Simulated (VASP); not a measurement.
Hf2Ge: single point with PBE

Hf2Ge:

```
Hf Ge
1.0
    -3.29027    3.29027    2.64647
     3.29027   -3.29027    2.64647
     3.29027    3.29027   -2.64647
Hf Ge
4 2
Direct
  0.65576 0.15576 0.81152
  0.15576 0.34424 0.50000
  0.34424 0.84424 0.18848
  0.84424 0.65576 0.50000
  0.25000 0.25000 0.00000
  0.75000 0.75000 0.00000
```

The cell comes from a database or a generator and needn't be the stable form of this composition.

```json
{
  "Program": "VASP 6.6.1",
  "Task": "single point",
  "Functional": "PBE",
  "Potentials or basis": "VASP PAW PBE potentials, release 64 (Hf_pv, Ge_d)",
  "Cutoff": "520 eV",
  "k mesh": "7 × 7 × 7",
  "Occupations": "fermi-dirac, width 0.05 eV",
  "Spin": "no spin polarisation"
}
```

```
Pressure               : 2.4 GPa
Largest force          : 0.007 eV/Å
Band gap on the k mesh : none (metal or under the smearing width)
```

Forces in eV/Å, atoms in the order of the input:
```
Hf  -0.005 -0.005  0.000
Hf   0.005 -0.005  0.000
Hf   0.005  0.005  0.000
Hf  -0.005  0.005  0.000
Ge   0.000  0.000  0.000
Ge   0.000  0.000  0.000
```

Stress tensor (GPa, compression positive):
```
2.32 0.00 0.00
0.00 2.32 0.00
0.00 0.00 2.42
```

Levels at points of the mesh, in eV from the Fermi level:
```
           k point  band 32  band 33  band 34  band 35  band 36  band 37
(0.00, 0.00, 0.00)    -1.20    -1.06    -0.85     1.88     1.94     2.11
```

Run time: 110 s on 1 thread of Intel(R) Xeon(R) 6975P-C (Granite Rapids), on a shared host, peak memory 0.34 GiB.

Spin-orbit coupling is left out, which matters for the levels of Hf.
